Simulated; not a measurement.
Density of states of ZrH

```cif
data_structure
_symmetry_space_group_name_H-M 'P 1'
_symmetry_Int_Tables_number 1
_cell_length_a 3.2428
_cell_length_b 3.2428
_cell_length_c 4.9480
_cell_angle_alpha 90.000
_cell_angle_beta 90.000
_cell_angle_gamma 90.000
_cell_volume 52.03
loop_
_atom_site_label
_atom_site_type_symbol
_atom_site_fract_x
_atom_site_fract_y
_atom_site_fract_z
_atom_site_occupancy
Zr1 Zr 0.00000 0.50000 0.00000 1
Zr2 Zr 0.50000 0.00000 0.50000 1
H1 H 0.00000 0.00000 0.75000 1
H2 H 0.00000 0.00000 0.25000 1
```

The runs use the primitive cell with vectors (3.243, 0.000, 0.000), (0.000, 3.243, 0.000), (0.000, 0.000, 4.948) Å, to which the k mesh refers.

Conventional cell: a = 3.243 Å, b = 3.243 Å, c = 4.948 Å, α = 90.00°, β = 90.00°, γ = 90.00°. Zr (atom 1) has 4 H at 2.04 Å as nearest neighbours. Around H (atom 3) lie 4 Zr at 2.04 Å.

The cell is COD entry 1540981, as deposited and not checked against the literature; nothing was relaxed.

The calculation used DFT, PBE, all-electron LAPW, scalar-relativistic.

Numerical set-up: a Γ-centred 9×9×6 k mesh, Fermi–Dirac smearing of 0.01 eV, basis error target 1 meV/atom, no spin polarisation.

States per eV and cell, averaged over 0.6 eV, from -8.8 to 3.0 eV, with energies (bin centres) from the Fermi level; empty bins are left out. The partial columns, the largest 4 alone, are projections on Löwdin-orthogonalised atomic shells (those that the program's projection atoms carry: the occupied ones and, for some elements, an empty d or f shell; other empty shells have no column), summed over atoms of an element. Weights on diffuse s and p shells depend on that basis and aren't pure angular character.

```csv
E (eV),total,Zr 4d,H 1s,Zr 5s,Zr 4p
-8.6,0.01,0.00,0.00,0.00,0.00
-8.0,0.20,0.02,0.08,0.08,0.00
-7.4,0.63,0.14,0.27,0.18,0.01
-6.8,1.32,0.40,0.60,0.24,0.04
-6.2,1.24,0.51,0.58,0.10,0.03
-5.6,1.20,0.35,0.66,0.12,0.05
-5.0,1.66,0.43,1.03,0.11,0.08
-4.4,0.40,0.07,0.29,0.02,0.02
-3.8,0.02,0.00,0.02,0.00,0.00
-2.6,0.69,0.55,0.02,0.11,0.00
-2.0,2.98,2.32,0.07,0.52,0.03
-1.4,2.40,2.10,0.03,0.19,0.02
-0.8,2.03,1.79,0.01,0.12,0.02
-0.2,2.18,1.88,0.02,0.15,0.02
0.4,2.60,2.36,0.01,0.11,0.01
1.0,2.23,2.11,0.00,0.06,0.00
1.6,2.47,2.33,0.01,0.05,0.00
2.2,2.53,2.37,0.02,0.06,0.00
2.8,2.14,2.00,0.03,0.04,0.00
```

Which of the resolved shells contributes most within 0.3 eV of the Fermi level?

Zr 4d, with 88 % of all states there; Zr 5s follows with 6 %.

Where is the centre of the filled Zr 4d states between -14 eV and the top of the filled states?

-2.11 eV from the Fermi level.

The run behind this (4 atoms in its input) took 30 s of wall time on one thread (processor not recorded). The program was a development build.
